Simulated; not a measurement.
GdPd3:

```
Gd Pd
1.0
     4.08000    0.00000    0.00000
     0.00000    4.08000    0.00000
     0.00000    0.00000    4.08000
Gd Pd
1 3
Direct
  0.00000 0.00000 0.00000
  0.50000 0.50000 0.00000
  0.50000 0.00000 0.50000
  0.00000 0.50000 0.50000
```

| Item | Value |
| --- | --- |
| Program | unnamed code |
| Task | relaxation of cell and atoms |
| Functional | RPBE |
| Dispersion | D4 |
| Potentials or basis | built-in PAW |
| Cutoff | 420 eV (not typed: the program's choice for these potentials) |
| k mesh | 7 × 7 × 7 |
| Occupations | fermi-dirac, width 0.05 eV |
| Spin | collinear spin, ferromagnetic start |
| Starting moments | [7.0, 0.0, 0.0, 0.0] μB |

At the start: volume 16.98 Å³/atom.

Task: How do energy, volume and symmetry change on relaxing?

Result: It ends after 4 steps and the volume is 17.38 Å³/atom (+2.4 %); space group Pm-3m (No. 221, to 0.05 Å); moment 7.04 μB per cell.

Step by step:
| step | energy change (eV) | largest force (eV/Å) | volume (Å³) |
| --- | --- | --- | --- |
| 1 | 0.0000 | 0.0000 | 67.92 |
| 2 | -0.0147 | 0.0000 | 69.63 |
| 3 | -0.0148 | 0.0000 | 69.52 |
| 4 | -0.0154 | 0.0000 | 69.52 |

Final structure:
```yaml
crystal:
  lattice:
    - [4.11185, 0.00000, 0.00000]
    - [0.00000, 4.11185, 0.00000]
    - [0.00000, 0.00000, 4.11185]
  atoms:
    - { symbol: Gd, position: [0.00000, 0.00000, 0.00000] }
    - { symbol: Pd, position: [0.50000, 0.50000, 0.00000] }
    - { symbol: Pd, position: [0.50000, 0.00000, 0.50000] }
    - { symbol: Pd, position: [0.00000, 0.50000, 0.50000] }
```

Caveat: the plane-wave basis is chosen anew once the cell has moved, so the energies of steps on either side of that aren't comparable; without U or exact exchange the f levels are misplaced, which can shift volumes; pairwise dispersion overbinds metals, which lowers pressure and volume; the PAW data sets come from PBE, with cores solved anew for the run's functional, which leaves a small shift of forces and pressure.

The RPBE+D4 cell relaxation behind this (4 atoms in its input) needed 19 s of wall time on 2 threads of Intel Xeon 6975P-C (Granite Rapids), with a peak memory of 0.47 GiB. Launch command: `dft run input.yaml --threads 2 --pin off --max-ram 5632MiB --backend cpu --events-out ev --progress --plain --runs-dir out`. The host was shared, so the time is rough. The program was a development build.
